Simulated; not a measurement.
Simulated. Plane-wave DFT: natural occupations of the f shells on orthogonalised atomic orbitals at the end of the run, rising, by spin; atoms or cell relaxed as the task says.

```
cell
1.0
     3.9392    3.9392    0.0000
     3.9392   -3.9392    0.0000
     0.0000    0.0000   -9.3954
Gd Bi Br O
2 4 2 8
Direct
  0.0000 0.0000 0.0000
  0.5000 0.5000 0.0000
  0.5000 0.0000 0.2685
  0.0000 0.5000 0.2685
  0.5000 0.0000 0.7315
  0.0000 0.5000 0.7315
  0.0000 0.0000 0.5000
  0.5000 0.5000 0.5000
  0.7500 0.7500 0.1508
  0.2500 0.2500 0.1508
  0.2500 0.7500 0.1508
  0.7500 0.2500 0.1508
  0.2500 0.2500 0.8492
  0.7500 0.7500 0.8492
  0.2500 0.7500 0.8492
  0.7500 0.2500 0.8492
```

Starting moments (μB): Gd number 1 7.52, Gd number 2 7.52; others 0.

| quantity | value |
| --- | --- |
| cell charge | 0 e |
| spin | collinear |
| scf start | atoms |
| lower state search | off |
| functional | PBE |
| wave cutoff | 420 eV |
| k mesh | 3, 3, 2 |
| k shift | 0, 0, 0.5 mesh steps |
| gaussian smearing | 0.02 eV |
| task | single point |

Q: How are the f shells occupied at the end?

A: 

```tsv
shell atom	shell element	shell spin	shell occupation 1 (e)	shell occupation 2 (e)	shell occupation 3 (e)	shell occupation 4 (e)	shell occupation 5 (e)	shell occupation 6 (e)	shell occupation 7 (e)
1	Gd	up	1	1	1	1	1	1	1
1	Gd	down	0.01	0.01	0.01	0.02	0.02	0.02	0.05
2	Gd	up	1	1	1	1	1	1	1
2	Gd	down	0.01	0.01	0.01	0.02	0.02	0.02	0.05
```

Caveats: Gd without a U keeps its half-filled shell, but its 4f levels lie too near the Fermi level; occupations loosely converged; open f or d shells may hold a state above the lowest.

Run times: 3 timed runs behind this (inputs of 8 to 16 atoms) took 3.4 to 38 s of wall time each, on 8 threads of Arm Neoverse V2. For example: PBE single point (16 atoms), 3.4 s; PBE cell relaxation (8 atoms), 38 s. Launch command: `dft run input.yaml --threads 8 --pin off --max-ram 14336MiB --backend cpu --events-out ev --progress --plain --runs-dir out`. The times give a sense of scale, and aren't a controlled comparison. The hosts were shared, and the program was a development build.
